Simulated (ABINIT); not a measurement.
Wanted: the native input for an ABINIT 10.8.3 (patched build) run.

| Item | Value |
| --- | --- |
| Task | equation of state |
| Functional | LDA |
| Potentials or basis | JTH PAW LDA v2.0 |
| Cutoff | 408 eV |
| k mesh | 10 × 10 × 8 |
| Occupations | fermi-dirac, width 0.05 eV |
| Spin | no spin polarisation |
| Fine-grid cutoff | 816.342 eV |

Crystal: NbB2.

```
Nb B
1.0
     3.08600    0.00000    0.00000
    -1.54300    2.67255    0.00000
     0.00000    0.00000    3.30600
Nb B
1 2
Direct
  0.00000 0.00000 0.00000
  0.66667 0.33333 0.50000
  0.33333 0.66667 0.50000
```

These files were run (other wordings do the same):

run.abi

```
# Datasets: one volume each
ndtset 7
getwfk -1
scalecart1 3*0.9795861087
scalecart2 3*0.9864848297
scalecart3 3*0.9932883884
scalecart4 3*1.0000000000
scalecart5 3*1.0066227096
scalecart6 3*1.0131594038
scalecart7 3*1.0196128224

# Pseudopotentials
pp_dirpath "./"
pseudos "Nb.LDA_PW-JTH.xml, B.LDA_PW-JTH.xml"

# Structure
acell 3*1.0
rprim
     5.8316948206     0.0000000000     0.0000000000
    -2.9158474103     5.0503958618     0.0000000000
     0.0000000000     0.0000000000     6.2474345680
ntypat 2
znucl 41 5
natom 3
typat 1 2 2
xred
     0.0000000000     0.0000000000     0.0000000000
     0.6666666667     0.3333333333     0.5000000000
     0.3333333333     0.6666666667     0.5000000000

# Plane-wave basis
ecut 15.0
pawecutdg 30.0
pawovlp 30

# k points
kptopt 1
ngkpt 10 10 8
nshiftk 1
shiftk 0.0 0.0 0.0

# Exchange and correlation
ixc 7

# Bands and occupations
nband 14
occopt 3
tsmear 0.05 eV

# SCF cycle
nstep 100
tolvrs 1.0e-9

# Output
iomode 3
prtwf 1
prtden 0
prteig 0
prtebands 0
enunit 2
```

Potentials or basis: JTH PAW LDA v2.0.

The run is started by

```console
$ abinit run.abi > log 2>&1
```

It gave:

- Equilibrium volume: 8.94 Å³/atom
- Bulk modulus at fixed shape and positions: 314 GPa
- Pressure derivative of the bulk modulus: 3.9

Caveat: the cutoff is too short for stress, so the log's stress isn't used; pressures at fixed basis lie under the slope of the energies; the cell was scaled at fixed shape and fractional positions, which overstates the stiffness of a crystal with free parameters, most of all of layers and chains; the atomic spheres overlap.

It took 74 s on 1 thread of Arm Neoverse V2 (shared host), peak memory 0.11 GiB.
